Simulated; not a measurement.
# What moves the field gradients of SiP₂O₇?

Cell of run 1: an entry of the Crystallography Open Database (COD), taken as it stands.

```yaml
crystal:
  lattice:
    - [4.30420, 0.00000, 0.00000]
    - [0.00000, 7.15050, 0.00000]
    - [-1.50298, 0.00000, 6.11675]
  atoms:
    - { symbol: Si, position: [0.50000, 0.50000, 0.50000] }
    - { symbol: Si, position: [0.50000, 0.00000, 0.00000] }
    - { symbol: P, position: [0.88708, 0.61169, 0.18287] }
    - { symbol: P, position: [0.11292, 0.11169, 0.31713] }
    - { symbol: P, position: [0.11292, 0.38831, 0.81713] }
    - { symbol: P, position: [0.88708, 0.88831, 0.68287] }
    - { symbol: O, position: [0.64950, 0.48870, 0.26260] }
    - { symbol: O, position: [0.35050, 0.98870, 0.23740] }
    - { symbol: O, position: [0.35050, 0.51130, 0.73740] }
    - { symbol: O, position: [0.64950, 0.01130, 0.76260] }
    - { symbol: O, position: [0.73590, 0.79300, 0.09110] }
    - { symbol: O, position: [0.26410, 0.29300, 0.40890] }
    - { symbol: O, position: [0.26410, 0.20700, 0.90890] }
    - { symbol: O, position: [0.73590, 0.70700, 0.59110] }
    - { symbol: O, position: [0.19010, 0.64340, 0.36100] }
    - { symbol: O, position: [0.80990, 0.14340, 0.13900] }
    - { symbol: O, position: [0.80990, 0.35660, 0.63900] }
    - { symbol: O, position: [0.19010, 0.85660, 0.86100] }
    - { symbol: O, position: [0.00000, 0.50000, 0.00000] }
    - { symbol: O, position: [0.00000, 0.00000, 0.50000] }
```

Sites (sets of like atoms) are named by element and the number of their first atom in this list.

Relaxed positions (PBE, cell held):

```
CELL_PARAMETERS angstrom
4.30420 0.00000 0.00000
0.00000 7.15050 0.00000
-1.50298 0.00000 6.11675
ATOMIC_POSITIONS crystal
Si 0.50000 0.50000 0.50000
Si 0.50000 0.00000 0.00000
P 0.88652 0.61199 0.18372
P 0.11348 0.11199 0.31628
P 0.11348 0.38801 0.81628
P 0.88652 0.88801 0.68372
O 0.64553 0.48771 0.26007
O 0.35447 0.98771 0.23993
O 0.35447 0.51229 0.73993
O 0.64553 0.01229 0.76007
O 0.73700 0.79458 0.09056
O 0.26300 0.29458 0.40944
O 0.26300 0.20542 0.90944
O 0.73700 0.70542 0.59056
O 0.18988 0.64603 0.36284
O 0.81012 0.14603 0.13716
O 0.81012 0.35397 0.63716
O 0.18988 0.85397 0.86284
O 0.00000 0.50000 0.00000
O 0.00000 0.00000 0.50000
```

All runs are DFT with the program (plane waves and PAW, scalar-relativistic unless spin–orbit coupling is named, Γ-centred meshes, Fermi–Dirac smearing where given) in this cell.

Run 1: PBE, atoms as given; 420 eV, 6×3×4 k-points, smearing 0.02 eV.
Run 2: PBE, atoms relaxed; 420 eV, 6×3×4 k-points, smearing 0.02 eV.
Run 3: r2SCAN, at the relaxed atoms; 500 eV, 6×3×4 k-points, smearing 0.02 eV.

```tsv
run	O7 V_zz (η)	O11 V_zz (η)	O15 V_zz (η)	O19 V_zz (η)
1	12.19 (0.42)	13.62 (0.15)	12.42 (0.33)	16.68 (0.05)
2	?	?	?	?
3	12.27 (0.45)	13.98 (0.14)	12.58 (0.34)	17.18 (0.04)
```

V_zz in 10²¹ V/m²; 4 of the 6 sets of like atoms are followed.

Question: Estimate the row of run 2.

Answer: O7: 12.12 (0.45); O11: 13.82 (0.14); O15: 12.41 (0.34); O19: 16.90 (0.05). It lies nearest to run 3, from whose tensors on these sites it differs by 0.29 at most (largest principal value of the difference, on O19). Taken one at a time, the positions of the atoms (as given or relaxed) move the tensors on these sites by up to 0.44 (largest principal value of the change, on O7), the functional (r2SCAN with its higher cutoff) by 0.29 (O19).

In runs 1, 3 the atoms aren't at the calculated equilibrium (largest force 0.38, 0.51 eV/Å). The cell isn't the equilibrium one in runs 1, 2 (calculated pressure 8, 6 GPa), and the entry's cell may itself be off.

Cost: 3 timed runs behind this (inputs of 20 atoms) needed 23 to 53 s of wall time each, on one thread of Intel Xeon 6975P-C (Granite Rapids). Launch command: `dft run input.yaml --threads 1 --pin off --max-ram 3072MiB --backend cpu --events-out ev --progress --plain --runs-dir out`. The hosts were shared with other jobs. The program was a development build.
